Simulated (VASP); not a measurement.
A run of VASP 6.6.1 is set up as follows.

Contents of INCAR:

```
SYSTEM = SiO2
ALGO = Fast
EDIFF = 1E-7
ENCUT = 520
GGA = CA
ISIF = 2
ISMEAR = 0
KPAR = 2
LASPH = .True.
LCHARG = .False.
LREAL = .False.
LWAVE = .False.
NBANDS = 34
NELM = 100
PREC = Accurate
SIGMA = 0.02
```

KPOINTS

```
k-points
0
Gamma
  6 6 6
  0 0 0
```

File POSCAR:

```
SiO2
1.0
    4.9165578074      0.0000000000      0.0000000000
   -2.4582789037      4.2578639604      0.0000000000
    0.0000000000      0.0000000000      5.4316252501
Si O
3 6
Direct
    0.4687982300      0.0000000000      0.6666666667
    0.5312017700      0.5312017700      0.0000000000
    0.0000000000      0.4687982300      0.3333333333
    0.7314397900      0.1445383600      0.4521804000
    0.8554616400      0.5869014300      0.1188470667
    0.4130985700      0.2685602100      0.7855137333
    0.2685602100      0.4130985700      0.2144862667
    0.5869014300      0.8554616400      0.8811529333
    0.1445383600      0.7314397900      0.5478196000
```

File KPOINTS_OPT:

```
path GMKGALHA,LM,KH
20
line-mode
reciprocal
 0.0000000000  0.0000000000  0.0000000000  G
 0.5000000000  0.0000000000  0.0000000000  M

 0.5000000000  0.0000000000  0.0000000000  M
 0.3333333333  0.3333333333  0.0000000000  K

 0.3333333333  0.3333333333  0.0000000000  K
 0.0000000000  0.0000000000  0.0000000000  G

 0.0000000000  0.0000000000  0.0000000000  G
 0.0000000000  0.0000000000  0.5000000000  A

 0.0000000000  0.0000000000  0.5000000000  A
 0.5000000000  0.0000000000  0.5000000000  L

 0.5000000000  0.0000000000  0.5000000000  L
 0.3333333333  0.3333333333  0.5000000000  H

 0.3333333333  0.3333333333  0.5000000000  H
 0.0000000000  0.0000000000  0.5000000000  A

 0.5000000000  0.0000000000  0.5000000000  L
 0.5000000000  0.0000000000  0.0000000000  M

 0.3333333333  0.3333333333  0.0000000000  K
 0.3333333333  0.3333333333  0.5000000000  H
```

Potentials or basis: VASP PAW LDA potentials, release 64 (Si, O).

The run is started by

```sh
$ cat potpaw_LDA.64/Si/POTCAR potpaw_LDA.64/O/POTCAR > POTCAR
$ mpirun -np 2 vasp_std > vasp.out
```

Question: Estimate the band gap along the path.

Answer: 5.71 eV, indirect (least direct gap 6.00 eV).

Question: What does it give for the band gap on the k mesh?

Answer: 5.71 eV, indirect (least direct gap 6.03 eV).

Question: Estimate the largest force.

Answer: 0.034 eV/Å.

Question: What does it give for the pressure?

Answer: -1.3 GPa.

Stress tensor (GPa, compression positive):
```
-1.20  0.00  0.00
 0.00 -1.20  0.00
 0.00  0.00 -1.48
```

As with any semilocal functional, this LDA gap is likely too small.

The LDA band structure behind this (9 atoms in its input) took 2.8 min of wall time on 2 MPI ranks of Intel Xeon 6975P-C (Granite Rapids). The host was shared with other jobs.
